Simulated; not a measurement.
IrPt:

```
CELL_PARAMETERS angstrom
1.39242 0.80392 4.49970
-1.39242 0.80392 4.49970
0.00000 -1.60783 4.49970
ATOMIC_POSITIONS crystal
Pt 0.50000 0.50000 0.50000
Ir 0.00000 0.00000 0.00000
```

The cell comes from a database or a generator and needn't be the stable form of this composition.

Base run:

```yaml
Program: an electronic-structure code
Functional: r2SCAN
Potentials_or_basis: all-electron LAPW, scalar-relativistic
Cutoff: 271 eV (chosen from the basis error)
Basis_error_allowed: 0.001 eV/atom
k_mesh: 11 × 11 × 11
Occupations: fermi-dirac, width 0.05 eV
Spin: no spin polarisation
```

Its results: pressure -7.6 GPa.

The run is repeated on the same cell with these changes: functional from r2SCAN to PBEsol. What comes out?

Pressure -11.8 GPa.

Cost: of two timed runs behind this (inputs of 2 atoms), the shorter took 1.7 min of wall time and the longer 2 min, on one thread of Arm Neoverse V1. The hosts were shared with other jobs. The program was a development build.
